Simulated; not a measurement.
**Does relaxation matter for the field gradients of Cu2O with Ag replacing Cu?**

Start: a supercell of Cu2O (cuprite type, Pn-3m) built from a structure deposited in the COD (the entry's cell lengths or inner coordinates differ somewhat from later room-temperature determinations), with all atoms left at the host's positions.

```cif
data_Cu15AgO8
_symmetry_space_group_name_H-M 'R-3m:H'
_symmetry_Int_Tables_number 166
_cell_length_a 12.0491
_cell_length_b 12.0491
_cell_length_c 7.3785
_cell_angle_alpha 90.000
_cell_angle_beta 90.000
_cell_angle_gamma 120.000
loop_
_atom_site_label
_atom_site_type_symbol
_atom_site_symmetry_multiplicity
_atom_site_Wyckoff_symbol
_atom_site_fract_x
_atom_site_fract_y
_atom_site_fract_z
Ag Ag 3 a 0.0000 0.0000 0.0000
Cu2 Cu 9 e 0.6667 0.8333 0.3333
Cu5 Cu 18 h 0.9167 0.0833 0.3333
Cu6 Cu 18 f 0.2500 0.2500 0.0000
O17 O 6 c 0.0000 0.0000 0.7500
O18 O 18 h 0.6667 0.8333 0.0833
```

One atom of each set is listed; the run and its k-mesh use a cell of 24 atoms with edges of 7.38, 7.38, 7.38 Å.

All values are calculated (DFT, PBE, plane waves and PAW, scalar-relativistic, 420 eV cutoff, Γ-centred 3×3×3 k-points, Fermi–Dirac smearing 0.01 eV), not measured.

The largest force at the start is 4.2 eV/Å. Relaxing the ions at fixed cell moves them by 0.239 Å at most (atom 17, O) and 0.087 Å rms. End positions:

Ag (0.0000, 0.0000, 0.0000)
Cu2 (0.6667, 0.8333, 0.3333)
Cu5 (0.9154, 0.0846, 0.3454)
Cu6 (0.2479, 0.2479, 0.0000)
O17 (0.0000, 0.0000, 0.7177)
O18 (0.6705, 0.8353, 0.0847)

```json
{"site": "Ag", "moved (Å)": "0.000", "first shell before": "2 O at 1.84 Å, angle 180°", "first shell after": "2 O at 2.08 Å, angle 180°", "V_zz before (10²¹ V/m²)": "-26.5", "η before": "0.00"}
{"site": "Cu2", "moved (Å)": "0.000", "first shell before": "2 O at 1.84 Å, angle 180°", "first shell after": "2 O at 1.84 Å, angle 180°", "V_zz before (10²¹ V/m²)": "-5.25", "η before": "0.03"}
{"site": "Cu5", "moved (Å)": "0.093", "first shell before": "2 O at 1.84 Å, angle 180°", "first shell after": "2 O at 1.83 Å, angle 178°", "V_zz before (10²¹ V/m²)": "-5.20", "η before": "0.02"}
{"site": "Cu6", "moved (Å)": "0.026", "first shell before": "2 O at 1.84 Å, angle 180°", "first shell after": "2 O at 1.83 Å, angle 179°", "V_zz before (10²¹ V/m²)": "-5.52", "η before": "0.11"}
{"site": "O17", "moved (Å)": "0.239", "first shell before": "1 Ag at 1.84 Å, 3 Cu at 1.84 Å", "first shell after": "3 Cu at 1.83 Å, 1 Ag at 2.08 Å", "V_zz before (10²¹ V/m²)": "0.50", "η before": "0.00"}
{"site": "O18", "moved (Å)": "0.041", "first shell before": "4 Cu at 1.84 Å", "first shell after": "4 Cu at 1.83–1.84 Å", "V_zz before (10²¹ V/m²)": "-0.15", "η before": "0.43"}
```

(1) How do the gradients change?

Results:

(1) 

```
site  V_zz after  η after  change of V_zz
  Ag      -13.92     0.00          +12.57
 Cu2       -5.60     0.05           -0.35
 Cu5       -5.84     0.13           -0.64
 Cu6       -5.60     0.06           -0.08
 O17       -0.88     0.00           -1.38
 O18       -0.34     0.97               –
```

The largest change of V_zz along a kept axis is on Ag, from -26.5 to -13.92. In per cent, |V_zz| changes by -47 on Ag, +1 to +12 on Cu (all sites that start above 0.5). V_zz changes sign on O17 (same axis). On O18 the largest principal value lies along another axis in the second run, so the two V_zz can't be compared directly.

The defect repeats with the cell of 24 atoms, so it feels its images: sites between two images don't show the values beside a lone defect, and zeros or small values of η there can come from the images' arrangement. Cu carries a gradient in the pure host already, so the values there aren't the defect's effect alone. Semilocal functionals underestimate gradients at Cu(I) with two or three neighbours, in Cu₂O by a fifth to nearly a half. Without spin–orbit coupling (the program notes it for Ag) the gradients can shift by some per cent, and by up to a factor of two, as the program warns. With a gap of 0.5 eV on this mesh, small gradients can still move by 0.1 × 10²¹ V/m² or more as the k-mesh gets denser.
Before: The cell keeps the host's lattice, where the PBE pressure is 7 GPa. The neighbours have not yet relaxed around the defect (largest force 4.2 eV/Å), so the values at and beside it are those of a strained start, not of the defect in a real crystal.
After: The relaxation keeps the site symmetry -3m of the start, so the impurity can't leave its site, and an angle of 180° at it is imposed, not found; a start off the site could end lower. The cell keeps the host's lattice, where the PBE pressure is 6 GPa.

Timing: of two timed runs behind this (inputs of 24 atoms), the shorter took 53 s of wall time and the longer 3 min, on one thread of Arm Neoverse V1. Launch command: `dft run input.yaml --threads 1 --pin off --max-ram 3072MiB --backend cpu --events-out ev --progress --plain --runs-dir out`. The machines were shared with other jobs. The program was a development build.
